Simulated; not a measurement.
Structure: a 7-atom cell of CsLiWO4 (I-4) from a materials database, at its r2SCAN minimum. Cs is surrounded by 8 O at 3.18–3.42 Å; Li is surrounded by 4 O at 1.91 Å; W is surrounded by 4 O at 1.78 Å; O is surrounded by 1 W at 1.78 Å and 1 Li at 1.91 Å and 2 Cs at 3.18–3.42 Å.

Space group I-4 (No. 82). a = 5.921 Å, b = 5.921 Å, c = 8.234 Å, α = 90.00°, β = 90.00°, γ = 90.00°
```
atom  site  symmetry       x       y       z
  Cs    2a      -4..  0.0000  0.0000  0.0000
  Li    2c      -4..  0.0000  0.5000  0.2500
   W    2b      -4..  0.0000  0.0000  0.5000
   O    8g         1  0.0649  0.2365  0.3755
```

4 runs of the program on this cell differ in the functional (and in the settings that go with it). Levels are in eV from each run's valence top; v1 is the last filled band, c1 the first empty one.

Run A, mean stress +2.5 GPa (compression positive):

| point | v4 | v3 | v2 | v1 | c1 | c2 |
| --- | --- | --- | --- | --- | --- | --- |
| Γ | -1.10 | -0.09 | 0.00 | 0.00 | 4.82 | 5.42 |
| X | -0.55 | -0.39 | -0.25 | -0.24 | 5.35 | 5.69 |
| P | -0.75 | -0.28 | -0.24 | -0.23 | 5.54 | 5.61 |
| N | -0.79 | -0.45 | -0.33 | -0.04 | 5.51 | 5.64 |

Run B, mean stress -0.6 GPa (compression positive):

| point | v4 | v3 | v2 | v1 | c1 | c2 |
| --- | --- | --- | --- | --- | --- | --- |
| Γ | -1.20 | -0.11 | 0.00 | 0.00 | 7.01 | 7.76 |
| X | -0.63 | -0.42 | -0.26 | -0.26 | 7.66 | 8.05 |
| P | -0.84 | -0.31 | -0.27 | -0.26 | 7.89 | 7.96 |
| N | -0.88 | -0.49 | -0.35 | -0.05 | 7.84 | 7.99 |

Run C, mean stress -0.6 GPa (compression positive):

| point | v4 | v3 | v2 | v1 | c1 | c2 |
| --- | --- | --- | --- | --- | --- | --- |
| Γ | -1.18 | -0.11 | 0.00 | 0.00 | 6.26 | 6.97 |
| X | -0.63 | -0.41 | -0.26 | -0.26 | 6.88 | 7.26 |
| P | -0.83 | -0.31 | -0.26 | -0.25 | 7.11 | 7.18 |
| N | -0.87 | -0.48 | -0.35 | -0.05 | 7.06 | 7.20 |

Run D, mean stress 0.0 GPa (compression positive):

| point | v4 | v3 | v2 | v1 | c1 | c2 |
| --- | --- | --- | --- | --- | --- | --- |
| Γ | -1.11 | -0.09 | 0.00 | 0.00 | 5.32 | 5.85 |
| X | -0.57 | -0.39 | -0.25 | -0.24 | 5.80 | 6.12 |
| P | -0.75 | -0.29 | -0.25 | -0.24 | 5.98 | 6.04 |
| N | -0.80 | -0.46 | -0.33 | -0.04 | 5.93 | 6.06 |

Question: Match the runs to PBE, r2SCAN, HSE06, PBE0.

Answer: A is PBE, B is PBE0, C is HSE06, D is r2SCAN. In order of the gap: PBE 4.82, r2SCAN 5.32, HSE06 6.26, PBE0 7.01 eV. The stress vanishes for r2SCAN, which relaxed the cell.

Calculated for a static, non-magnetic cell.

No spin-orbit coupling is included; it can move band edges with weight on the heavy atoms by tenths of an eV.

The program warns that its thresholds are loose for a hybrid's stress.

The meshes of the hybrids are coarse, so their gaps aren't converged to the digits shown.

For some runs the program warns that the potential is rough where the density is thin, which bears on the empty states there.

Wall times with 7 atoms in the input: PBE band structure, 7.7 s; r2SCAN single point, 13 s; PBE relaxation, 34 s; r2SCAN relaxation, 48 s; PBE0 single point, 97 s; HSE06 single point, 1.9 min. They ran on 4 threads of Arm Neoverse V2. Launch command: `dft run input.yaml --threads 4 --pin off --max-ram 5529MiB --backend cpu --events-out ev --progress --plain --runs-dir out`. The times give a sense of scale, and aren't a controlled comparison. The hosts were shared, so the times are rough. The program was a development build.
